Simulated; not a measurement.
# TaRu: how the settings move a single-point run

How sensitive is a single-point run of TaRu to its settings? A reference run comes first, then one run with altered input.

Computed with an electronic-structure code (reference: DFT, r2SCAN, all-electron PAW with datasets made for the crystal, scalar-relativistic, unless a step's input says otherwise).

### Step 1. The structure to begin with

Symmetry: Pm-3m, No. 221, cubic system. Conventional cell: a = 3.179 Å, b = 3.179 Å, c = 3.179 Å, α = 90.00°, β = 90.00°, γ = 90.00°. Around Ta (site symmetry m-3m) lie 8 Ru at 2.75 Å. Ru (site symmetry m-3m) has 8 Ta at 2.75 Å as nearest neighbours.

Structure file:

```
Ta Ru
1.0
     3.17884    0.00000    0.00000
     0.00000    3.17884    0.00000
     0.00000    0.00000    3.17884
Ta Ru
1 1
Cartesian
  1.5894 1.5894 1.5894
  0.0000 0.0000 0.0000
```

### Step 2. Baseline

Contents of input.yaml:

```yaml
crystal:
  lattice:
    - [3.178842, 0.0, 0.0]
    - [0.0, 3.178842, 0.0]
    - [0.0, 0.0, 3.178842]
  atoms:
    - { symbol: Ta, position: [0.5, 0.5, 0.5] }
    - { symbol: Ru, position: [0.0, 0.0, 0.0] }
kpoints:
  mp_grid: { grid: [11, 11, 11] }
  band_path:
    path:
      - [0.0, 0.0, 0.0]
      - [0.0, 0.5, 0.0]
      - [0.5, 0.5, 0.0]
      - [0.0, 0.0, 0.0]
      - [0.5, 0.5, 0.5]
      - [0.0, 0.5, 0.0]
      - [0.5, 0.5, 0.5]
      - [0.5, 0.5, 0.0]
    npoints: 8
scf:
  occupations: { method: fermi_dirac, width: 0.03 }
hamiltonian:
  xc: r2scan
  pseudopotentials: { kind: all_electron, datasets: crystal }
output:
  forces: true
  stress: true
  eigenvalues: true
  efg: { contact_densities: true }
```

Run with:

```
$ dft run input.yaml --threads 1 --pin off --max-ram 2048MiB --backend cpu --events-out ev --progress --plain --runs-dir out
```

From the output:

```text
[...]
Basis set: ecut = 420 eV, 619 PW (Γ), exchange–correlation on 90×90×90 points (27 copies of the dense FFT grid, shifted against one another)
[...]
k-points: 56 of 1331
[...]
SCF iter   1: F=—  HF=-547929.861096 eV  |F-HF|=—  |Δ(HF+E_count)|=         —  Δρ=9.08e-2  dr2=2.95e0  dr2_τ=3.71e-2  ethr=6.97e-3  ⟨swp⟩=2.1  Hψ=7569  notcnv=0
preconditioner: auto → Kerker (q_TF=auto, 2.864 Å⁻¹)  [metal: Δε(μ)=0.002 eV  Ē_g=20.465 eV  σ=0.030 eV  W_gap=0.02  n_scr=18 (ndim 8)  ℏωp=37.6 eV  f_vac=0.000  D(μ)=3.42/eV (n_scr^D=32)]
SCF iter   2: F=—  HF=-547929.395456 eV  |F-HF|=—  |Δ(HF+E_count)|=   4.66e-1  Δρ=5.92e-2  dr2=1.42e0  dr2_τ=1.05e-3  ethr=6.87e-3  ⟨swp⟩=2.0  Hψ=3136  notcnv=0
[...]
SCF iter  11: F=—  HF=-547929.179196 eV  |F-HF|=—  |Δ(HF+E_count)|=   1.24e-7  Δρ=8.89e-6  dr2=1.10e-8  dr2_τ=1.29e-9  ethr=1.49e-8  ⟨swp⟩=2.7  Hψ=2859  notcnv=0
SCF iter  12: F=-547929.179196 eV  HF=-547929.179196 eV  |F-HF|=5.82e-10  |Δ(HF+E_count)|=   1.56e-8  Δρ=3.62e-6  dr2=4.80e-9  dr2_τ=6.08e-11  ethr=2.56e-11  ⟨swp⟩=3.7  Hψ=3639  notcnv=0
[...]
SCF converged after 12 iterations
Free energy (F): -547929.179196 eV
[...]
E sigma→0 (E₀):  -547929.173699 eV
[...]
Fermi energy:    25.698769 eV
[...]
  P = ⅓ Tr σ = -5.7742 GPa (-57.742 kbar)
[...]
```

Run time: 53 s. Hardware: 1 thread, shared host.

### Step 3. Variant: mp_grid.grid [9, 9, 9], mp_grid.shift [0.5, 0.5, 0.5]

Changes to input.yaml since step 2:

```diff
@@ -9,3 +9,3 @@
 kpoints:
-  mp_grid: { grid: [11, 11, 11] }
+  mp_grid: { grid: [9, 9, 9], shift: [0.5, 0.5, 0.5] }
   band_path:
```

Run with:

```
$ dft run input.yaml --threads 1 --pin off --max-ram 2048MiB --backend cpu --events-out ev --progress --plain --runs-dir out
```

Log:

```text
hamiltonian.pseudopotentials.datasets: crystal makes datasets for this crystal and solves the spheres of its atoms anew in each pass: cutoff 420.0 eV, the density's 2940.0 eV; for an error of 0.50 meV an atom under PBE, 1.0 meV for the cell; an energy difference from a run of another recipe may be off by several times the error for the cell, under r2SCAN by more, where some 0.1 meV an atom stays at smaller errors; Ru in spheres of 1.376 Å, 16 of its electrons in bands; Ta in spheres of 1.376 Å, 27 of its electrons in bands
band count auto-derived: 28 (N_el = 43.0; filled up to band 22; 26 by the electrons, moments and atoms)
Ru, Ta: output.efg is read without spin–orbit coupling, which moves field gradients at and beside such atoms by some per cent and up to a factor of two; PAW files take it under magnetization.noncollinear and magnetization.spin_orbit
Engine: dft
Pseudopotentials: kind: all_electron
Pseudopotential: Ta, paw, valence charge 27, recommended cutoff 420 eV (normal), Koelling and Harmon's equation, gaussian nucleus
Pseudopotential: Ru, paw, valence charge 16, recommended cutoff 420 eV (normal), Koelling and Harmon's equation, gaussian nucleus
Functional definition: r2SCAN
  parameter k0 = 0.174
  parameter k1 = 0.065
  parameter a1 = 4.9479
  exchange = r2scan_x(k0 = k0, k1 = k1, a1 = a1)
  correlation = r2scan_c
Crystal: 2 atoms, lattice volume = 32.122 Å³
Basis set: ecut = 420 eV, 619 PW (Γ), exchange–correlation on 90×90×90 points (27 copies of the dense FFT grid, shifted against one another)
Bands: 28, of which v1, the nominal top of the filled ones, is band 22 counted from 1 (21 counted from 0)
Symmetry: 48 space group operations
Space group: Pm-3m (ITA 221), of the structure as read, at distance tolerance 3.2e-5 Å
k-points: 35 of 729
Non-local potential: Ta, projectors of the file, l = 0: 2, l = 1: 2, l = 2: 1, l = 3: 2
Non-local potential: Ru, projectors of the file, l = 0: 2, l = 1: 2, l = 2: 2
PAW form: soft (Blöchl's): semilocal exchange-correlation on the pseudo side does not see the compensation charge
PAW one-centre angular grid: Ta, 974 points (default); XC on its mesh's 1823 points in the sphere
PAW one-centre angular grid: Ru, 590 points (default); XC on its mesh's 1879 points in the sphere
Initial density: superposition of atomic densities (neutral atoms: chi_scale 0, normalization atom)
Initial wavefunctions: pseudopotential atomic-orbital guess
Functional: x = r2scan, c = r2scan; τ floored in thin density (d = 2e-4 eV/Å³)
iter 1 solved again at ethr=7.14e-3 eV; its pass at ethr=1.00e-1 eV (dr2=3.07e0 eV) is discarded
SCF iter   1: F=—  HF=-547929.861172 eV  |F-HF|=—  |Δ(HF+E_count)|=         —  Δρ=9.10e-2  dr2=3.01e0  dr2_τ=3.88e-2  ethr=7.14e-3  ⟨swp⟩=2.0  Hψ=4721  notcnv=0
preconditioner: auto → Kerker (q_TF=auto, 2.864 Å⁻¹)  [metal: Δε(μ)=0.048 eV  Ē_g=20.466 eV  σ=0.030 eV  W_gap=0.38  n_scr=18 (ndim 8)  ℏωp=37.6 eV  f_vac=0.000  D(μ)=3.23/eV (n_scr^D=32)]
SCF iter   2: F=—  HF=-547929.386722 eV  |F-HF|=—  |Δ(HF+E_count)|=   4.74e-1  Δρ=5.98e-2  dr2=1.44e0  dr2_τ=9.43e-4  ethr=7.01e-3  ⟨swp⟩=2.0  Hψ=1961  notcnv=0  defer=1
SCF iter   3: F=—  HF=-547929.112806 eV  |F-HF|=—  |Δ(HF+E_count)|=   2.74e-1  Δρ=3.28e-2  dr2=4.57e-1  dr2_τ=1.72e-2  ethr=3.36e-3  ⟨swp⟩=3.1  Hψ=2322  notcnv=0
SCF iter   4: F=—  HF=-547929.214448 eV  |F-HF|=—  |Δ(HF+E_count)|=   1.02e-1  Δρ=3.78e-2  dr2=7.59e-1  dr2_τ=2.86e-2  ethr=1.06e-3  ⟨swp⟩=3.2  Hψ=2414  notcnv=0  recentre
iter 5 solved again at ethr=1.79e-5 eV; its pass at ethr=1.06e-3 eV (dr2=7.69e-3 eV) is discarded
SCF iter   5: F=—  HF=-547929.144370 eV  |F-HF|=—  |Δ(HF+E_count)|=   7.01e-2  Δρ=6.53e-3  dr2=8.22e-3  dr2_τ=4.55e-5  ethr=1.79e-5  ⟨swp⟩=3.1  Hψ=4402  notcnv=0
SCF iter   6: F=—  HF=-547929.164681 eV  |F-HF|=—  |Δ(HF+E_count)|=   2.03e-2  Δρ=2.86e-3  dr2=2.98e-3  dr2_τ=1.36e-4  ethr=1.79e-5  ⟨swp⟩=3.1  Hψ=2349  notcnv=0
SCF iter   7: F=—  HF=-547929.172154 eV  |F-HF|=—  |Δ(HF+E_count)|=   7.47e-3  Δρ=1.64e-3  dr2=1.05e-3  dr2_τ=1.31e-4  ethr=6.94e-6  ⟨swp⟩=2.0  Hψ=1759  notcnv=0  defer=1
SCF iter   8: F=—  HF=-547929.172163 eV  |F-HF|=—  |Δ(HF+E_count)|=   9.31e-6  Δρ=3.39e-4  dr2=3.11e-5  dr2_τ=6.57e-7  ethr=2.44e-6  ⟨swp⟩=2.3  Hψ=1774  notcnv=0  defer=1
SCF iter   9: F=—  HF=-547929.171590 eV  |F-HF|=—  |Δ(HF+E_count)|=   5.73e-4  Δρ=1.36e-4  dr2=5.21e-6  dr2_τ=5.86e-7  ethr=7.23e-8  ⟨swp⟩=3.1  Hψ=2267  notcnv=0  defer=1
SCF iter  10: F=—  HF=-547929.171591 eV  |F-HF|=—  |Δ(HF+E_count)|=   2.92e-7  Δρ=3.90e-5  dr2=3.57e-7  dr2_τ=1.60e-8  ethr=1.21e-8  ⟨swp⟩=3.0  Hψ=1854  notcnv=0
SCF iter  11: F=—  HF=-547929.171592 eV  |F-HF|=—  |Δ(HF+E_count)|=   1.04e-6  Δρ=2.06e-5  dr2=1.97e-7  dr2_τ=2.98e-9  ethr=8.29e-10  ⟨swp⟩=3.3  Hψ=2380  notcnv=0
SCF iter  12: F=—  HF=-547929.171592 eV  |F-HF|=—  |Δ(HF+E_count)|=   9.90e-9  Δρ=1.37e-5  dr2=7.85e-8  dr2_τ=2.70e-9  ethr=4.58e-10  ⟨swp⟩=2.8  Hψ=1814  notcnv=0
SCF iter  13: F=-547929.171592 eV  HF=-547929.171592 eV  |F-HF|=1.05e-9  |Δ(HF+E_count)|=   2.21e-9  Δρ=3.39e-6  dr2=2.77e-9  dr2_τ=1.42e-10  ethr=1.83e-10  ⟨swp⟩=2.0  Hψ=1751  notcnv=0
SCF 1 converged in 13 iterations: F = -547929.171592 eV  dr2 = 2.77e-9
  Residual-converged pass: ⟨swp⟩=3.1  Hψ=1660  notcnv=0  max |occ|·‖R‖ = 5.2e-6 eV (tolerance 5.3e-6 eV)  dr2=2.69e-9  dr2_τ=1.47e-10  dr2_onsite=3.25e-8  max |Δocc| = 4.5e-10
NSCF: frozen V_eff on 57 k-points
SCF converged after 13 iterations
Free energy (F): -547929.171592 eV
Harris-Foulkes:  -547929.171592 eV  (|F-HF|=1.05e-9)
Internal energy: -547929.158005 eV  (E = F + TS)
E sigma→0 (E₀):  -547929.164799 eV
Entropy (-TS):   -0.013587 eV (-6.793 meV/atom)
Past the cutoff: the bands carry plane waves up to 2.50 times it, of which those up to 1.5 times it add -0.001262 eV an atom, each by itself; the spheres take 0.001323 eV an atom off the energy for waves past 2.50 times it
Past the cutoffs: a stress includes 0.0084 GPa for waves and charges beyond them, in addition to the slope of what the spheres take
In the spheres:  the bands' charges fall short by 1.6e-6 e at most (sound up to 1e-3)
Fermi energy:    25.661066 eV
--- Per-component energies (eV) ---
  The terms above E_closure are by the made datasets' own strengths, without shells solved beside the bands.
--- Forces (eV/Å), atoms counted from 1 ---
  atom   1  Ta    -0.00000000     0.00000000     0.00000000
  atom   2  Ru    -0.00000000     0.00000000     0.00000000
  max |Σ_I F_I| component: 6.30e-29 eV/Å
--- Stress (GPa, compression-positive) ---
       -5.776103       0.000000       0.000000
        0.000000      -5.776103       0.000000
        0.000000       0.000000      -5.776103
  P = ⅓ Tr σ = -5.7761 GPa (-57.761 kbar)
--- PAW observables at the nuclei: V_zz in 10²¹ V/m², potentials from the cell's mean, atoms counted from 1 ---
  atom   1  Ta V_zz =    +0.000000   η = 0.0000   by run symmetry: forbidden
            electrostatic potential = -14500.853547 V   contact ρ = 8134416.494501 e/Å³
  atom   2  Ru V_zz =    +0.000000   η = 0.0000   by run symmetry: forbidden
            electrostatic potential = -6805.490145 V   contact ρ = 718375.942526 e/Å³
--- Band table (eV; the first three rows and the last of 35) ---
  k-point 0: bands = ["-49.7908", "-44.9741", "-18.9873", "-18.9873", "-18.9846", "-10.6608", "-10.6536", "-10.6536", "4.6582", "4.6582", "4.6584", "4.6659", "4.6672", "4.6674", "4.6674", "16.5383", "19.6124", "19.6124", "23.0281", "23.0281", "23.2515", "26.6510", "26.6510", "28.7983", "29.5396"]
  k-point 1: bands = ["-49.7886", "-44.9719", "-19.0097", "-18.9827", "-18.9812", "-10.7335", "-10.6559", "-10.6539", "4.6567", "4.6596", "4.6598", "4.6625", "4.6648", "4.6682", "4.6683", "17.0814", "19.8885", "20.0090", "22.8903", "22.9603", "23.4731", "26.0893", "26.8751", "27.5873", "28.2428"]
  k-point 2: bands = ["-49.7853", "-44.9686", "-19.0445", "-18.9757", "-18.9755", "-10.8484", "-10.6542", "-10.6539", "4.6545", "4.6553", "4.6608", "4.6609", "4.6632", "4.6707", "4.6708", "18.0613", "20.4168", "20.5857", "22.8381", "22.8719", "23.6718", "25.1645", "26.5391", "26.9383", "27.1295"]
  k-point 34: bands = ["-49.7664", "-44.9368", "-19.0676", "-19.0676", "-19.0676", "-10.9278", "-10.9278", "-10.9278", "4.6565", "4.6568", "4.6568", "4.6568", "4.6713", "4.6713", "4.6713", "21.5591", "21.5591", "21.5591", "22.5200", "22.5200", "22.5200", "25.3963", "25.3963", "30.0868", "30.0868"]
```

Wall time 47 s (1 thread, shared host).

Changing the k-point mesh moves the energy by +3.8 meV/atom. The energy is not variational in the mesh, so the sign tells nothing. The variant is not converged in its settings.

### Step 4. Side by side

| run | ending | energy change | pressure (GPa) | gap (eV) | force (eV/Å) | cycles | time |
| --- | --- | --- | --- | --- | --- | --- | --- |
| reference | converged | 0 | -5.8 | 0.00 | 0.00 | 12 | 53 s |
| 1: mp_grid.grid [9, 9, 9], mp_grid.shift [0.5, 0.5, 0.5] | converged | +3.8 meV/atom | -5.8 | 0.00 | 0.00 | 13 | 47 s |

Residual by cycle in the longest SCF loop of each run; runs are numbered as in the table. The quantity is the density residual dr2, in eV.

```csv
cycle,reference,run 1
1,2.95,3.01
2,1.42,1.44
3,0.421,0.457
4,0.527,0.759
5,0.00815,0.00822
6,6.7e-4,0.00298
8,3.5e-5,3.1e-5
9,1.1e-5,5.2e-6
10,6.4e-6,3.6e-7
11,1.1e-8,2.0e-7
12,4.8e-9,7.8e-8
13,-,2.8e-9
```

Changing the k-point mesh moves the energy by +3.8 meV/atom. The energy is not variational in the mesh, so the sign tells nothing.
